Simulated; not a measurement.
# LuTe: convergence with ecutfock ratio

The system is LuTe.

```xyz
2
Lattice="0.0000 2.9805 2.9805 2.9805 0.0000 2.9805 2.9805 2.9805 0.0000" Properties=species:S:1:pos:R:3 pbc="T T T"
Lu    0.0000    0.0000    0.0000
Te    2.9805    2.9805    2.9805
```

- Program: an electronic-structure code
- Task: convergence study
- Functional: PBE0
- Potentials or basis: built-in PAW
- Cutoff: 420 eV
- Density cutoff: 1680 eV
- k mesh: 4 × 4 × 4
- Occupations: gaussian, width 0.1 eV
- Spin: no spin polarisation

These are the settings of the first run; the series varies ecutfock ratio, with any setting tied to it.

Hardware: 2 threads of Intel(R) Xeon(R) Platinum 8488C (Sapphire Rapids), on a shared host.

Question: The values tried are 1, 2, 3, 4, loosest first. From which on does the energy stay within 1 meV/atom of the tightest run that finished?

Answer: From 2 on.

```csv
ecutfock ratio,"energy less the tightest run, at zero smearing (meV/atom)",SCF cycles,CPU time (s),peak memory (GiB)
1,37.70,22,18,0.76
2,0.13,22,22,0.78
3,0.00,22,24,0.86
4,0.00,23,24,0.87
```

The tightest run that finished is the yardstick and may itself not be fully converged.

Caveat, for the tightest run too: the k mesh is coarse (spacing up to 0.46 Å⁻¹), so the values aren't converged, least of all with exact exchange. The run has no spin-orbit coupling, so splittings on Lu, Te are missing.
